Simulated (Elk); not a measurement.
## HoN (Fm-3m): Fourier components of the computed spin density

```xyz
2
Lattice="0.0000 2.4350 2.4350 2.4350 0.0000 2.4350 2.4350 2.4350 0.0000" Properties=species:S:1:pos:R:3 pbc="T T T"
Ho    0.0000    0.0000    0.0000
N     2.4350    2.4350    2.4350
```

The geometry is a structure as deposited in COD, held fixed and not relaxed.

Settings: LDA, 12×12×12 k mesh, Fermi–Dirac smearing of 0.1 eV. Elk is version 11.2.3 with local patches, all-electron APW+lo. Site moments are integrated in spheres about the atoms. Seed fields start moments on Ho1↑.

Site moments (μB): Ho1 3.85, N2 0.10. Cell moment 3.99 μB.

F_M is the Fourier component of the spin density over the cell (no orbital part, no thermal factor), F_c that of the electron density; indices refer to the reciprocal vectors of the cell shown.

| h k l | equivalent reflections | sin θ/λ (1/Å) | size of F_M (μB/cell) | size of F_c (e/cell) |
| --- | --- | --- | --- | --- |
| 0 0 0 | 1 | 0.000 | 3.993 | 74.00 |
| 1 0 0 | 8 | 0.178 | 3.167 | 52.07 |
| 1 0 1 | 6 | 0.205 | 3.152 | 60.14 |
| -1 0 1 | 12 | 0.290 | 2.539 | 52.94 |
| 2 1 2 | 24 | 0.341 | 2.136 | 43.64 |
| 0 2 0 | 8 | 0.356 | 2.076 | 48.14 |
| 2 0 2 | 6 | 0.411 | 1.748 | 44.65 |
| -1 -3 -1 | 24 | 0.448 | 1.487 | 38.25 |
| 1 2 3 | 24 | 0.459 | 1.459 | 41.87 |
| 3 3 2 | 24 | 0.503 | 1.218 | 39.64 |
| -3 0 -2 | 24 | 0.533 | 1.093 | 34.49 |
| -3 0 0 | 8 | 0.533 | 1.045 | 34.52 |
| 0 -2 2 | 12 | 0.581 | 0.891 | 36.11 |
| -1 2 -2 | 48 | 0.607 | 0.788 | 31.63 |
| 0 -3 -3 | 6 | 0.616 | 0.791 | 34.67 |
| -1 -4 -1 | 24 | 0.616 | 0.740 | 34.70 |
| -3 -4 -1 | 24 | 0.649 | 0.673 | 33.39 |
| -3 1 1 | 24 | 0.673 | 0.553 | 29.37 |
| 2 -2 -2 | 24 | 0.681 | 0.566 | 32.25 |
| -4 -4 -4 | 8 | 0.711 | 0.435 | 31.24 |
| 5 3 3 | 24 | 0.733 | 0.427 | 27.45 |
| 4 0 3 | 24 | 0.733 | 0.452 | 27.44 |
| 2 -1 -3 | 24 | 0.740 | 0.421 | 30.24 |
| -5 -4 -3 | 48 | 0.768 | 0.342 | 29.37 |
| 4 5 4 | 24 | 0.789 | 0.278 | 25.88 |
| -3 2 -2 | 48 | 0.789 | 0.326 | 25.84 |
| 0 -4 -4 | 6 | 0.821 | 0.279 | 27.78 |
| -5 -3 -5 | 24 | 0.840 | 0.217 | 24.48 |
| -4 -3 1 | 24 | 0.847 | 0.236 | 27.08 |
| -5 -1 0 | 24 | 0.847 | 0.176 | 27.13 |
| 0 3 -3 | 12 | 0.871 | 0.192 | 26.43 |
| 0 -3 -5 | 24 | 0.871 | 0.193 | 26.44 |
| -4 -1 2 | 48 | 0.889 | 0.166 | 23.28 |
| 0 0 5 | 8 | 0.889 | 0.104 | 23.33 |
| -4 -4 -6 | 24 | 0.895 | 0.141 | 25.85 |
| -2 4 2 | 24 | 0.918 | 0.138 | 25.26 |

Problem. One atom carries nearly all of the moment. What form factor |F_M|/|F_M(000)| does (2 1 2) give?

Solution. 0.53 at sin θ/λ = 0.341 1/Å.

Elk makes no search for lower states. Without U a semilocal functional puts the f levels too near the Fermi level, which can change moments and the order of magnetic states; site and cell moments are spin moments. Spin–orbit coupling is left out although heavy atoms are present. With open f shells a run can end in a state that isn't the lowest. The state reached may lie above the lowest one, so it isn't offered as the ground state. These are results for the start and cell typed. The real compound can order otherwise, in a larger cell, or not at all, since semilocal functionals at zero temperature often overstate magnetism.

The Elk run behind this (2 atoms in its input) needed 54 s of wall time on 2 threads of Arm Neoverse V2. Command: `OMP_NUM_THREADS=2 elk`. The host was shared with other jobs.
